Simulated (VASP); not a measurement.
# InCo3N under changes of volume

One of the cells (11.435 Å³/atom); the others are scaled copies at fixed shape and fractional positions:

```
In Co N
1.0
     3.85245    0.00000    0.00000
     0.00000    3.85245    0.00000
     0.00000    0.00000    3.85245
In Co N
1 3 1
Cartesian
  0.0000 0.0000 0.0000
  0.0000 1.9262 1.9262
  1.9262 0.0000 1.9262
  1.9262 1.9262 0.0000
  1.9262 1.9262 1.9262
```

The cell comes from a database or a generator and needn't be the stable form of this composition.

* Program: VASP 6.6.1
* Functional: PBE
* Potentials or basis: VASP PAW PBE potentials, release 64 (In_d, Co, N)
* Cutoff: 520 eV
* k mesh: 7 × 7 × 7
* Occupations: fermi-dirac, width 0.05 eV
* Spin: collinear spin, ferromagnetic start
* Starting moments: [0.0, 2.0, 2.0, 2.0, 0.0] μB

| volume (Å³/atom) | energy over the lowest point (meV/atom) | pressure (GPa) | moment (μB per cell) |
| --- | --- | --- | --- |
| 10.538 | 46.29 | 18.5 | 2.57 |
| 10.762 | 24.27 | 12.8 | 2.64 |
| 10.987 | ? | ? | ? |
| 11.435 | 0.00 | -0.7 | 2.85 |
| 11.659 | 3.38 | -4.3 | 2.91 |
| 11.884 | 11.55 | -7.5 | 2.96 |

Question: What does the run at 10.987 Å³/atom give?

Answer: Energy over the lowest point 9.79 meV/atom; pressure 7.8 GPa; moment 2.71 μB per cell.

Worked out: A Birch-Murnaghan fit of order 3 (a polynomial in V^(-2/3)) to the other rows has its minimum at 11.40 Å³/atom with B0 = V·E''(V) = 196 GPa and B' = 4.9. It gives 9.70 meV/atom at 10.987 Å³/atom, against the run's 9.79, and -dE/dV = 7.9 GPa, against 7.8. A parabola through the other rows of the moment, of slope 0.314 μB per Å³/atom there, gives 2.72 μB, against the run's 2.71.

Energies are extrapolated to zero smearing.

Timing: 6 timed runs behind this (PBE equation of state; inputs of 5 atoms) took 58 s to 1.8 min of wall time each (median 89 s), on one MPI rank of Intel Xeon Platinum 8559C (Emerald Rapids). Launch command: `mpirun -np 1 vasp_std > vasp.out`. The hosts were shared with other jobs, which can slow a run.
